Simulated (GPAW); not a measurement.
Crystal: SiC.

```
Si C
1.0
     3.07569    0.00000    0.00000
    -1.53785    2.66363    0.00000
     0.00000    0.00000   10.07065
Si C
4 4
Direct
  0.00000 0.00000 0.18789
  0.00000 0.00000 0.68789
  0.33333 0.66667 0.43784
  0.66667 0.33333 0.93784
  0.00000 0.00000 0.00046
  0.00000 0.00000 0.50046
  0.33333 0.66667 0.24980
  0.66667 0.33333 0.74980
```

The cell is a database's computed one.

| Item | Value |
| --- | --- |
| Program | GPAW 26.7.0 |
| Task | relaxation of cell and atoms |
| Functional | BLYP |
| Dispersion | D3 |
| Potentials or basis | PAW data sets generated in the run's folder for this functional |
| Cutoff | 800 eV |
| Basis | pw |
| k mesh | 6 × 6 × 2 |
| Occupations | fermi-dirac, width 0.05 eV |
| Spin | no spin polarisation |

At the start: pressure 5.9 GPa; volume 10.31 Å³/atom.

Task: How do energy, volume and symmetry change on relaxing?

Result: Over 5 steps the energy falls by 5.5 meV/atom and the volume is 10.59 Å³/atom (+2.7 %); space group P6_3mc (No. 186, to 0.05 Å).

Step by step:
```
step  energy change (eV)  largest force (eV/Å)  pressure (GPa)  volume (Å³)
   1              0.0000                0.0273            5.87        82.50
   2             -0.0062                0.0139            5.41        82.67
   3             -0.0433                0.0680            0.20        84.66
   4             -0.0436                0.0386            0.03        84.74
   5             -0.0437                0.0052           -0.02        84.76
```

Final structure:
```
Si C
1.0
     3.10398    0.00000    0.00000
    -1.55199    2.68812    0.00000
     0.00000    0.00000   10.15781
Si C
4 4
Direct
  0.00000 0.00000 0.18794
  0.00000 0.00000 0.68794
  0.33333 0.66667 0.43789
  0.66667 0.33333 0.93789
  0.00000 0.00000 0.00036
  0.00000 0.00000 0.50036
  0.33333 0.66667 0.24981
  0.66667 0.33333 0.74981
```

Caveat: the k mesh is coarse; the real-space grid changes only in steps as the cell moves.

Time and hardware: the BLYP+D3 cell relaxation behind this (8 atoms in its input) took 4.3 min (wall time) on one thread of Arm Neoverse N1. The host was shared with other jobs.
